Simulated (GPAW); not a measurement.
# TaTi3 (Fm-3m) in GPAW: a series of runs

The runs below take TaTi3 through relaxation of cell and atoms, with PBEsol.

Everything below comes from runs of GPAW 26.7.0. Logs are shortened: lines on timing, memory, paths and dates and some standing lists are left out, and cuts for length are marked. The log counts tension as positive stress, the text compression.

## (1) Starting point

Symmetry: Fm-3m, No. 225, cubic system. The conventional cell has a = 6.533 Å, b = 6.533 Å, c = 6.533 Å, α = 90.00°, β = 90.00°, γ = 90.00°. Ta (site symmetry m-3m) has 8 Ti at 2.83 Å as nearest neighbours. Ti (site symmetry m-3m) is surrounded by 8 Ti at 2.83 Å. Around Ti (site symmetry -43m) lie 4 Ti at 2.83 Å and 4 Ta at 2.83 Å.

The cell comes from a database or a generator and needn't be the stable form of this composition.

## (2) Relaxation of cell and atoms, PBEsol

Contents of run.py:

```python
from ase import Atoms
from ase.filters import FrechetCellFilter
from ase.io import write
from ase.optimize import BFGS
from gpaw import GPAW, PW, setup_paths

setup_paths.insert(0, '.')

atoms = Atoms(['Ta', 'Ti', 'Ti', 'Ti'],
              cell=[[0.0, 3.266528, 3.266528],
                    [3.266528, 0.0, 3.266528],
                    [3.266528, 3.266528, 0.0]],
              scaled_positions=[[0.0, 0.0, 0.0],
                                [0.5, 0.5, 0.5],
                                [0.75, 0.75, 0.75],
                                [0.25, 0.25, 0.25]],
              pbc=True)

calc = GPAW(mode=PW(600),
            xc='PBEsol',
            kpts={'size': (6, 6, 6), 'gamma': True},
            occupations={'name': 'fermi-dirac', 'width': 0.05},
            nbands=45,
            convergence={'density': 1e-05, 'forces': 0.0001},
            maxiter=150,
            txt='gpaw.txt')
atoms.calc = calc
opt = BFGS(FrechetCellFilter(atoms), trajectory='relax.traj', logfile='-')
done = opt.run(fmax=0.02, steps=60)
calc.write('gs.gpw')
write('result.traj', atoms)
print('Converged:', done)
print('Cell:', atoms.cell.cellpar().round(4))
print('Volume:', round(atoms.get_volume(), 4))
print(atoms.get_scaled_positions().round(5))
```

Potentials or basis: PAW data sets generated in the run's folder for this functional, pw.

Command:

```sh
> gpaw-setup -f PBEsol Ta Ti
> OMP_NUM_THREADS=1 python run.py
```

gpaw.txt:

```text
__  _  _
 | _ |_)|_||  |
 |__||  | ||/\| - 26.7.0

Input parameters:
  mode=PW(ecut=600.0),
  convergence={'density': 1e-05, 'forces': 0.0001},
  kpts=MonkhorstPack(size=(6, 6, 6), gamma=True),
  maxiter=150,
  nbands=45,
  occupations=Occupations(name='fermi-dirac', width=0.05),
  xc=XC(name='PBEsol')

Diagonalizing LCAO Hamiltonian
Converting LCAO to pw mode

                      Ti

                 Ti

            Ti

       Ta

Atoms  # Å, Bohr magnetons
|   | symbol |        x |        y |        z |    initial magnetic moments |
|---|--------|----------|----------|----------|-----------------------------|
| 0 |     Ta | 0.000000 | 0.000000 | 0.000000 | ( 0.0000,  0.0000,  0.0000) |
| 1 |     Ti | 3.266528 | 3.266528 | 3.266528 | ( 0.0000,  0.0000,  0.0000) |
| 2 |     Ti | 4.899792 | 4.899792 | 4.899792 | ( 0.0000,  0.0000,  0.0000) |
| 3 |     Ti | 1.633264 | 1.633264 | 1.633264 | ( 0.0000,  0.0000,  0.0000) |

Unit cell  # Å
| periodic |        x |        y |        z |  lengths |    angles |
|----------|----------|----------|----------|----------|-----------|
|      yes | 0.000000 | 3.266528 | 3.266528 | 4.619568 | 60.000000 |
|      yes | 3.266528 | 0.000000 | 3.266528 | 4.619568 | 60.000000 |
|      yes | 3.266528 | 3.266528 | 0.000000 | 4.619568 | 60.000000 |

Number of symmetries: 48
Symmetry operations  # r_c * U_cc + t_c -> r_c
|    | kind |            matrix            |
|----|------|------------------------------|
|  0 |  σ   |  1, 0, 0,  1, 0,-1,  1,-1, 0 |
|  1 |  C2  |  1, 0, 0,  1,-1, 0,  1, 0,-1 |
|  2 |  E   |  1, 0, 0,  0, 1, 0,  0, 0, 1 |
|  3 |  σ   |  1, 0, 0,  0, 0, 1,  0, 1, 0 |
|  4 |  C4  |  1, 0,-1,  1, 0, 0,  1,-1, 0 |
|  5 |  S6  |  1, 0,-1,  1,-1, 0,  1, 0, 0 |
|  6 |  σ   |  1, 0,-1,  0, 1,-1,  0, 0,-1 |
|  7 |  C3  |  1, 0,-1,  0, 0,-1,  0, 1,-1 |
|  8 |  S6  |  1,-1, 0,  1, 0, 0,  1, 0,-1 |
|  9 |  C4  |  1,-1, 0,  1, 0,-1,  1, 0, 0 |
| 10 |  C3  |  1,-1, 0,  0,-1, 1,  0,-1, 0 |
| 11 |  σ   |  1,-1, 0,  0,-1, 0,  0,-1, 1 |
| 12 |  σ   |  0, 1, 0,  1, 0, 0,  0, 0, 1 |
| 13 |  C4  |  0, 1, 0,  0, 1,-1, -1, 1, 0 |
| 14 |  C3  |  0, 1, 0,  0, 0, 1,  1, 0, 0 |
| 15 |  S6  |  0, 1, 0, -1, 1, 0,  0, 1,-1 |
| 16 |  C2  |  0, 1,-1,  1, 0,-1,  0, 0,-1 |
| 17 |  σ   |  0, 1,-1,  0, 1, 0, -1, 1, 0 |
| 18 |  S4  |  0, 1,-1,  0, 0,-1,  1, 0,-1 |
| 19 |  C4  |  0, 1,-1, -1, 1, 0,  0, 1, 0 |
| 20 |  C3  |  0, 0, 1,  1, 0, 0,  0, 1, 0 |
| 21 |  σ   |  0, 0, 1,  0, 1, 0,  1, 0, 0 |
[... 201 lines left out ...]
|         17 |         6.555 |     2.000 |
|         18 |         6.555 |     2.000 |
|         19 |         8.024 |     2.000 |
|         20 |         8.024 |     2.000 |
|         21 |         8.024 |     2.000 |
|         22 |         8.620 |     2.000 |
[... 8 lines left out ...]
|         31 |        12.351 |     0.000 |
|         32 |        13.264 |     0.000 |
|        ... |               |           |
|         44 |        18.572 |     0.000 |

No gap
No difference between direct/indirect transitions

Stress tensor  # eV/Ang^3
|         x |         y |         z |
|-----------|-----------|-----------|
|  0.032475 |  0.000000 | -0.000000 |
|  0.000000 |  0.032475 | -0.000000 |
| -0.000000 | -0.000000 |  0.032475 |

Forces  # eV/Ang
|        x |        y |        z |
|----------|----------|----------|
|  0.00000 |  0.00000 |  0.00000 |  # Ta   0
| -0.00000 |  0.00000 |  0.00000 |  # Ti   1
| -0.00000 | -0.00000 | -0.00000 |  # Ti   2
|  0.00000 |  0.00000 |  0.00000 |  # Ti   3

Interpolating wave functions to new cell

                      Ti

                 Ti

            Ti

       Ta

Atoms  # Å, Bohr magnetons
|   | symbol |        x |         y |        z |    initial magnetic moments |
|---|--------|----------|-----------|----------|-----------------------------|
| 0 |     Ta | 0.000000 | -0.000000 | 0.000000 | ( 0.0000,  0.0000,  0.0000) |
| 1 |     Ti | 3.259932 |  3.259932 | 3.259932 | ( 0.0000,  0.0000,  0.0000) |
| 2 |     Ti | 4.889898 |  4.889898 | 4.889898 | ( 0.0000,  0.0000,  0.0000) |
| 3 |     Ti | 1.629966 |  1.629966 | 1.629966 | ( 0.0000,  0.0000,  0.0000) |

Unit cell  # Å
| periodic |         x |         y |        z |  lengths |    angles |
|----------|-----------|-----------|----------|----------|-----------|
|      yes | -0.000000 |  3.259932 | 3.259932 | 4.610240 | 60.000000 |
|      yes |  3.259932 | -0.000000 | 3.259932 | 4.610240 | 60.000000 |
|      yes |  3.259932 |  3.259932 | 0.000000 | 4.610240 | 60.000000 |

Number of symmetries: 48
Symmetry operations  # r_c * U_cc + t_c -> r_c
|    | kind |            matrix            |
|----|------|------------------------------|
|  0 |  σ   |  1, 0, 0,  1, 0,-1,  1,-1, 0 |
|  1 |  C2  |  1, 0, 0,  1,-1, 0,  1, 0,-1 |
|  2 |  E   |  1, 0, 0,  0, 1, 0,  0, 0, 1 |
|  3 |  σ   |  1, 0, 0,  0, 0, 1,  0, 1, 0 |
|  4 |  C4  |  1, 0,-1,  1, 0, 0,  1,-1, 0 |
|  5 |  S6  |  1, 0,-1,  1,-1, 0,  1, 0, 0 |
|  6 |  σ   |  1, 0,-1,  0, 1,-1,  0, 0,-1 |
|  7 |  C3  |  1, 0,-1,  0, 0,-1,  0, 1,-1 |
|  8 |  S6  |  1,-1, 0,  1, 0, 0,  1, 0,-1 |
|  9 |  C4  |  1,-1, 0,  1, 0,-1,  1, 0, 0 |
| 10 |  C3  |  1,-1, 0,  0,-1, 1,  0,-1, 0 |
| 11 |  σ   |  1,-1, 0,  0,-1, 0,  0,-1, 1 |
| 12 |  σ   |  0, 1, 0,  1, 0, 0,  0, 0, 1 |
| 13 |  C4  |  0, 1, 0,  0, 1,-1, -1, 1, 0 |
| 14 |  C3  |  0, 1, 0,  0, 0, 1,  1, 0, 0 |
| 15 |  S6  |  0, 1, 0, -1, 1, 0,  0, 1,-1 |
| 16 |  C2  |  0, 1,-1,  1, 0,-1,  0, 0,-1 |
| 17 |  σ   |  0, 1,-1,  0, 1, 0, -1, 1, 0 |
| 18 |  S4  |  0, 1,-1,  0, 0,-1,  1, 0,-1 |
| 19 |  C4  |  0, 1,-1, -1, 1, 0,  0, 1, 0 |
| 20 |  C3  |  0, 0, 1,  1, 0, 0,  0, 1, 0 |
| 21 |  σ   |  0, 0, 1,  0, 1, 0,  1, 0, 0 |
[... 199 lines left out ...]
|         17 |         6.602 |     2.000 |
|         18 |         6.602 |     2.000 |
|         19 |         8.090 |     2.000 |
|         20 |         8.090 |     2.000 |
|         21 |         8.090 |     2.000 |
|         22 |         8.690 |     2.000 |
[... 8 lines left out ...]
|         31 |        12.446 |     0.000 |
|         32 |        13.364 |     0.000 |
|        ... |               |           |
|         44 |        18.704 |     0.000 |

No gap
No difference between direct/indirect transitions

Stress tensor  # eV/Ang^3
|        x |         y |         z |
|----------|-----------|-----------|
| 0.027990 |  0.000000 |  0.000000 |
| 0.000000 |  0.027990 | -0.000000 |
| 0.000000 | -0.000000 |  0.027990 |

Forces  # eV/Ang
|        x |        y |        z |
|----------|----------|----------|
|  0.00000 | -0.00000 | -0.00000 |  # Ta   0
| -0.00000 | -0.00000 |  0.00000 |  # Ti   1
| -0.00000 |  0.00000 | -0.00000 |  # Ti   2
|  0.00000 |  0.00000 |  0.00000 |  # Ti   3

Interpolating wave functions to new cell

                      Ti

                 Ti

            Ti

       Ta

Atoms  # Å, Bohr magnetons
|   | symbol |        x |        y |        z |    initial magnetic moments |
|---|--------|----------|----------|----------|-----------------------------|
| 0 |     Ta | 0.000000 | 0.000000 | 0.000000 | ( 0.0000,  0.0000,  0.0000) |
| 1 |     Ti | 3.220783 | 3.220783 | 3.220783 | ( 0.0000,  0.0000,  0.0000) |
| 2 |     Ti | 4.831175 | 4.831175 | 4.831175 | ( 0.0000,  0.0000,  0.0000) |
| 3 |     Ti | 1.610392 | 1.610392 | 1.610392 | ( 0.0000,  0.0000,  0.0000) |

Unit cell  # Å
| periodic |        x |         y |         z |  lengths |    angles |
|----------|----------|-----------|-----------|----------|-----------|
|      yes | 0.000000 |  3.220783 |  3.220783 | 4.554875 | 60.000000 |
|      yes | 3.220783 | -0.000000 |  3.220783 | 4.554875 | 60.000000 |
|      yes | 3.220783 |  3.220783 | -0.000000 | 4.554875 | 60.000000 |

Number of symmetries: 48
Symmetry operations  # r_c * U_cc + t_c -> r_c
|    | kind |            matrix            |
|----|------|------------------------------|
|  0 |  σ   |  1, 0, 0,  1, 0,-1,  1,-1, 0 |
|  1 |  C2  |  1, 0, 0,  1,-1, 0,  1, 0,-1 |
|  2 |  E   |  1, 0, 0,  0, 1, 0,  0, 0, 1 |
|  3 |  σ   |  1, 0, 0,  0, 0, 1,  0, 1, 0 |
|  4 |  C4  |  1, 0,-1,  1, 0, 0,  1,-1, 0 |
|  5 |  S6  |  1, 0,-1,  1,-1, 0,  1, 0, 0 |
|  6 |  σ   |  1, 0,-1,  0, 1,-1,  0, 0,-1 |
|  7 |  C3  |  1, 0,-1,  0, 0,-1,  0, 1,-1 |
|  8 |  S6  |  1,-1, 0,  1, 0, 0,  1, 0,-1 |
|  9 |  C4  |  1,-1, 0,  1, 0,-1,  1, 0, 0 |
| 10 |  C3  |  1,-1, 0,  0,-1, 1,  0,-1, 0 |
| 11 |  σ   |  1,-1, 0,  0,-1, 0,  0,-1, 1 |
| 12 |  σ   |  0, 1, 0,  1, 0, 0,  0, 0, 1 |
| 13 |  C4  |  0, 1, 0,  0, 1,-1, -1, 1, 0 |
| 14 |  C3  |  0, 1, 0,  0, 0, 1,  1, 0, 0 |
| 15 |  S6  |  0, 1, 0, -1, 1, 0,  0, 1,-1 |
| 16 |  C2  |  0, 1,-1,  1, 0,-1,  0, 0,-1 |
| 17 |  σ   |  0, 1,-1,  0, 1, 0, -1, 1, 0 |
| 18 |  S4  |  0, 1,-1,  0, 0,-1,  1, 0,-1 |
| 19 |  C4  |  0, 1,-1, -1, 1, 0,  0, 1, 0 |
| 20 |  C3  |  0, 0, 1,  1, 0, 0,  0, 1, 0 |
| 21 |  σ   |  0, 0, 1,  0, 1, 0,  1, 0, 0 |
[... 200 lines left out ...]
|         17 |         6.883 |     2.000 |
|         18 |         6.883 |     2.000 |
|         19 |         8.492 |     2.000 |
|         20 |         8.492 |     2.000 |
|         21 |         8.492 |     2.000 |
|         22 |         9.121 |     2.000 |
[... 8 lines left out ...]
|         31 |        13.023 |     0.000 |
|         32 |        13.977 |     0.000 |
|        ... |               |           |
|         44 |        19.507 |     0.000 |

No gap
No difference between direct/indirect transitions

Stress tensor  # eV/Ang^3
|         x |         y |         z |
|-----------|-----------|-----------|
| -0.000754 |  0.000000 |  0.000000 |
|  0.000000 | -0.000754 |  0.000000 |
|  0.000000 |  0.000000 | -0.000754 |

Forces  # eV/Ang
|        x |        y |        z |
|----------|----------|----------|
| -0.00000 |  0.00000 |  0.00000 |  # Ta   0
| -0.00000 |  0.00000 |  0.00000 |  # Ti   1
|  0.00000 |  0.00000 |  0.00000 |  # Ti   2
| -0.00000 | -0.00000 | -0.00000 |  # Ti   3

# Writing to gs.gpw (mode='')
```

It took 1.9 min on 1 thread of Arm Neoverse V2, shared host; peak memory 0.24 GiB.

What came out:

* Free energy: -31.7873 eV
* Relaxed volume: 16.71 Å³/atom
* Relaxed cell: a = 4.555 Å, b = 4.555 Å, c = 4.555 Å, α = 60.00°, β = 60.00°, γ = 60.00°
* Space group after relaxing (to 0.05 Å): Fm-3m (No. 225)
* Energy gained by relaxing: 8.7 meV/atom
* Ionic steps: 3
* Pressure after relaxing: 0.1 GPa
* Band gap on the k mesh: none (metal or under the smearing width)

Step by step:
| step | energy change (eV) | largest force (eV/Å) | pressure (GPa) | volume (Å³) |
| --- | --- | --- | --- | --- |
| 1 | 0.0000 | 0.0000 | -5.20 | 69.71 |
| 2 | -0.0111 | 0.0000 | -4.48 | 69.29 |
| 3 | -0.0347 | 0.0000 | 0.12 | 66.82 |

Final structure:
```
Ta Ti
1.0
     0.00000    3.22078    3.22078
     3.22078    0.00000    3.22078
     3.22078    3.22078    0.00000
Ta Ti
1 3
Direct
  0.00000 0.00000 0.00000
  0.50000 0.50000 0.50000
  0.75000 0.75000 0.75000
  0.25000 0.25000 0.25000
```

Caveat: the real-space grid changes only in steps as the cell moves. Spin-orbit coupling is left out, which matters for the levels of Ta.

## (3) Relaxation of cell and atoms, PBEsol, target pressure 2 GPa, at which the enthalpy is minimised

Edit run.py of step 2 so:

```diff
@@ -4,2 +4,3 @@
 from ase.optimize import BFGS
+from ase.units import GPa
 from gpaw import GPAW, PW, setup_paths
@@ -27,3 +28,3 @@
 atoms.calc = calc
-opt = BFGS(FrechetCellFilter(atoms), trajectory='relax.traj', logfile='-')
+opt = BFGS(FrechetCellFilter(atoms, scalar_pressure=2 * GPa), trajectory='relax.traj', logfile='-')
 done = opt.run(fmax=0.02, steps=60)
```

Potentials or basis: PAW data sets generated in the run's folder for this functional, pw.

Command:

```sh
> gpaw-setup -f PBEsol Ta Ti
> OMP_NUM_THREADS=1 python run.py
```

Run time: 2.3 min. Hardware: 1 thread of Arm Neoverse V2, shared host; peak memory 0.24 GiB.

Results (log left out):

```yaml
Free_energy: -31.7774 eV
Relaxed_volume: 16.48 Å³/atom
Relaxed_cell: a = 4.534 Å, b = 4.534 Å, c = 4.534 Å, α = 60.00°, β = 60.00°, γ = 60.00°
Space_group_after_relaxing_to_0.05_Å: Fm-3m (No. 225)
Energy_change_on_relaxing_the_enthalpy_is_what_falls: -6.3 meV/atom
Ionic_steps: 4
Pressure_after_relaxing: 2.0 GPa
Band_gap_on_the_k_mesh: none (metal or under the smearing width)
```

Step by step:
```csv
step,energy change (eV),largest force (eV/Å),pressure (GPa),volume (Å³)
1,0.0000,0.0000,-5.20,69.71
2,-0.0145,0.0000,-4.20,69.13
3,-0.0231,0.0000,2.22,65.81
4,-0.0251,0.0000,1.99,65.92
```

Final structure:
```yaml
crystal:
  lattice:
    - [0.00000, 3.20618, 3.20618]
    - [3.20618, 0.00000, 3.20618]
    - [3.20618, 3.20618, 0.00000]
  atoms:
    - { symbol: Ta, position: [0.00000, 0.00000, 0.00000] }
    - { symbol: Ti, position: [0.50000, 0.50000, 0.50000] }
    - { symbol: Ti, position: [0.75000, 0.75000, 0.75000] }
    - { symbol: Ti, position: [0.25000, 0.25000, 0.25000] }
```

Levels at points of the mesh, in eV from the Fermi level:
```
           k point  band 20  band 21  band 22  band 23  band 24  band 25  band 26  band 27  band 28  band 29
(0.00, 0.00, 0.00)    -1.16    -1.16    -1.16    -0.52    -0.52    -0.52     0.96     0.96     0.96     2.95
(0.50, 0.50, 0.00)    -2.54    -0.79    -0.79    -0.52    -0.09     1.27     1.27     1.27     1.27     1.55
(0.50, 0.50, 0.50)    -1.47    -0.92    -0.92    -0.84    -0.60    -0.60    -0.37    -0.19    -0.19     2.89
```

Caveat: the real-space grid changes only in steps as the cell moves. The run has no spin-orbit coupling, so splittings on Ta are missing.

## (4) Relaxation of cell and atoms, PBEsol, target pressure 5 GPa, at which the enthalpy is minimised

Edit run.py of step 3 so:

```diff
@@ -28,3 +28,3 @@
 atoms.calc = calc
-opt = BFGS(FrechetCellFilter(atoms, scalar_pressure=2 * GPa), trajectory='relax.traj', logfile='-')
+opt = BFGS(FrechetCellFilter(atoms, scalar_pressure=5 * GPa), trajectory='relax.traj', logfile='-')
 done = opt.run(fmax=0.02, steps=60)
```

Command:

```sh
> gpaw-setup -f PBEsol Ta Ti
> OMP_NUM_THREADS=1 python run.py
```

It took 2.4 min on 1 thread of Arm Neoverse V2, shared host; peak memory 0.24 GiB.

The run converged. Its results:

* Free energy: -31.7420 eV
* Relaxed volume: 16.14 Å³/atom
* Relaxed cell: a = 4.503 Å, b = 4.503 Å, c = 4.503 Å, α = 60.00°, β = 60.00°, γ = 60.00°
* Space group after relaxing (to 0.05 Å): Fm-3m (No. 225)
* Energy change on relaxing (the enthalpy is what falls): +2.5 meV/atom
* Ionic steps: 4
* Pressure after relaxing: 5.0 GPa
* Band gap on the k mesh: none (metal or under the smearing width)

The path:
```
step  energy change (eV)  largest force (eV/Å)  pressure (GPa)  volume (Å³)
   1              0.0000                0.0000           -5.20        69.71
   2             -0.0195                0.0000           -3.78        68.89
   3              0.0165                0.0000            5.41        64.39
   4              0.0098                0.0000            4.99        64.57
```

Final structure:
```
Ta Ti
1.0
     0.00000    3.18416    3.18416
     3.18416    0.00000    3.18416
     3.18416    3.18416    0.00000
Ta Ti
1 3
Direct
  0.00000 0.00000 0.00000
  0.50000 0.50000 0.50000
  0.75000 0.75000 0.75000
  0.25000 0.25000 0.25000
```

Levels at points of the mesh, in eV from the Fermi level:
```
           k point  band 21  band 22  band 23  band 24  band 25  band 26  band 27  band 28
(0.00, 0.00, 0.00)    -1.18    -1.18    -0.52    -0.52    -0.52     0.97     0.97     0.97
(0.50, 0.50, 0.00)    -0.83    -0.83    -0.56    -0.12     1.29     1.29     1.31     1.31
(0.50, 0.50, 0.50)    -0.95    -0.95    -0.87    -0.63    -0.63    -0.39    -0.21    -0.21
```

Caveat: the real-space grid changes only in steps as the cell moves.

(Continued in part 2 of 2.)
